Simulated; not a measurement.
TaAl3: the effect of target pressure

TaAl3:

```
CELL_PARAMETERS angstrom
-1.92060 1.92060 4.27010
1.92060 -1.92060 4.27010
1.92060 1.92060 -4.27010
ATOMIC_POSITIONS crystal
Ta 0.50000 0.50000 0.00000
Al 0.25000 0.75000 0.50000
Al 0.75000 0.25000 0.50000
Al 0.00000 0.00000 0.00000
```

Alike in all runs:

```yaml
Program: an electronic-structure code
Task: relaxation of cell and atoms
Functional: r2SCAN
Potentials_or_basis: built-in PAW
Cutoff: "500 eV (not typed: the program's choice for these potentials)"
k_mesh: 10 × 10 × 10
Occupations: fermi-dirac, width 0.05 eV
Spin: no spin polarisation
```

Each run relaxes the cell or the atoms first.

| target pressure | relaxed volume (Å³/atom) |
| --- | --- |
| 0 GPa | 15.64 |
| 2 GPa | 15.43 |
| 5 GPa | 15.13 |
| 10 GPa | 14.70 |
| 20 GPa | 13.98 |
| 30 GPa | ? |

Problem. What does the run with target pressure 30 GPa give?

Solution. Relaxed volume 13.40 Å³/atom.

Worked out: In Murnaghan's law V^(-B') rises as a straight line in P. The other rows fit best with B' = 3.9, V0 = 15.64 Å³/atom and B0 = 142 GPa, which gives 13.41 Å³/atom at 30 GPa, against the run's 13.40.

Caveats: the plane-wave basis is chosen anew once the cell has moved, so the energies of steps on either side of that aren't comparable; the PAW data sets come from PBE, with cores solved anew for the run's functional, which leaves a small shift of forces and pressure.

Run times: 6 timed runs behind this (r2SCAN cell relaxation; inputs of 4 atoms) took 25 to 38 s of wall time each (median 34 s), on 2 threads of Arm Neoverse V2. Launch command: `dft run input.yaml --threads 2 --pin off --max-ram 5632MiB --backend cpu --events-out ev --progress --plain --runs-dir out`. The hosts were shared, so the times are rough. The program was a development build.
